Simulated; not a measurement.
Input and command of a calculation (plane waves; scalar-relativistic PAW potentials unless the input names others):

```yaml
crystal:
  lattice:
    - [1.7875739614, 1.0320563078, 6.6880425043]
    - [-1.7875739614, 1.0320563078, 6.6880425043]
    - [0.0, -2.0641126157, 6.6880425043]
  atoms:
    - { symbol: Ga, position: [0.435372, 0.435372, 0.435372] }
    - { symbol: Ga, position: [0.564628, 0.564628, 0.564628] }
    - { symbol: P, position: [0.057389, 0.057389, 0.057389] }
    - { symbol: P, position: [0.942611, 0.942611, 0.942611] }
basis:
  ecutwfc: 420
kpoints:
  mp_grid: { grid: [12, 12, 12] }
hamiltonian:
  xc: lda
scf:
  occupations: { method: gaussian, width: 0.05 }
  max_iter: 75
output:
  forces: true
  eigenvalues: true
  stress: true
accuracy: many
```

```bash
dft run input.yaml --threads 1 --pin off --max-ram 2560MiB --backend cpu --events-out ev --progress --plain --runs-dir out
```

**Question.** What is wrong with this input?

**Answer.** The program refuses it, because of a value of the wrong type (accuracy: not typed → "many"). Without that key it is accepted.

Abridged log:
```
Error: YAML parse error: error: line 24 column 1: unknown variant `many`, expected one of low, medium, high
  --> <input>:24:1
   |
22 |   eigenvalues: true
23 |   stress: true
24 | accuracy: many
   | ^ unknown variant `many`, expected one of low, medium, high
```